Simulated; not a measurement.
What moves the field gradients of BaH₄O₃?

Cell of run 1: a computed structure from the Materials Project (it need not be an observed phase), taken as it stands.

```cif
data_structure
_symmetry_space_group_name_H-M 'P 1'
_symmetry_Int_Tables_number 1
_cell_length_a 3.9890
_cell_length_b 7.0069
_cell_length_c 6.3882
_cell_angle_alpha 90.000
_cell_angle_beta 90.801
_cell_angle_gamma 90.000
_cell_volume 178.54
loop_
_atom_site_label
_atom_site_type_symbol
_atom_site_fract_x
_atom_site_fract_y
_atom_site_fract_z
_atom_site_occupancy
Ba1 Ba 0.99577 0.24075 0.65578 1
Ba2 Ba 0.00423 0.74076 0.34422 1
H3 H 0.80443 0.19762 0.12732 1
H4 H 0.20650 0.19880 0.12736 1
H5 H 0.19557 0.69761 0.87268 1
H6 H 0.79350 0.69880 0.87264 1
H7 H 0.50331 0.40759 0.00924 1
H8 H 0.49669 0.90759 0.99076 1
H9 H 0.51994 0.55187 0.60425 1
H10 H 0.48006 0.05187 0.39575 1
O11 O 0.00837 0.14807 0.20938 1
O12 O 0.99163 0.64807 0.79062 1
O13 O 0.50165 0.27240 0.96870 1
O14 O 0.49835 0.77240 0.03130 1
O15 O 0.50528 0.47954 0.47352 1
O16 O 0.49472 0.97954 0.52648 1
```

Atoms are numbered from 1 in the order listed; like atoms form one site, named after its first atom.

All runs are DFT with the program (plane waves and PAW, scalar-relativistic unless spin–orbit coupling is named, Γ-centred meshes, Fermi–Dirac smearing where given) in this cell.

Run 1: PBE, atoms as given; 420 eV, 5×3×3 k-points, smearing 0.02 eV.
Run 2: r2SCAN, atoms as given; 500 eV, 5×3×3 k-points, smearing 0.02 eV.
Run 3: PBE with spin–orbit coupling, atoms as given; 420 eV, 5×3×3 k-points, smearing 0.02 eV.

```
run  Ba V_zz (η)   O11 V_zz (η)  O13 V_zz (η)  O15 V_zz (η)
  1  9.73 (0.66)  -10.88 (0.83)  12.76 (0.01)  13.16 (0.01)
  2            ?              ?             ?             ?
  3  9.76 (0.66)  -10.88 (0.83)  12.76 (0.01)  13.16 (0.01)
```

V_zz in 10²¹ V/m²; 4 of the 8 sets of like atoms are followed.

**Question.** Estimate the row of run 2.

**Answer.** Ba: 10.14 (0.67); O11: -11.13 (0.83); O13: 13.42 (0.01); O15: 14.01 (0.02). It lies nearest to run 1, from whose tensors on these sites it differs by 0.85 at most (largest principal value of the difference, on O15). Taken one at a time, the functional (r2SCAN with its higher cutoff) moves the tensors on these sites by up to 0.85 (largest principal value of the change, on O15), spin–orbit coupling by 0.03 (Ba).

In runs 1, 2, 3 the atoms aren't at the calculated equilibrium (largest force 0.42, 0.78, 0.42 eV/Å).

Timing: 3 timed runs behind this (inputs of 16 atoms) took 28 s to 3.4 min of wall time each, on one thread of Arm Neoverse V1. Launch command: `dft run input.yaml --threads 1 --pin off --max-ram 2560MiB --backend cpu --events-out ev --progress --plain --runs-dir out`. The hosts were shared with other jobs. The program was a development build.
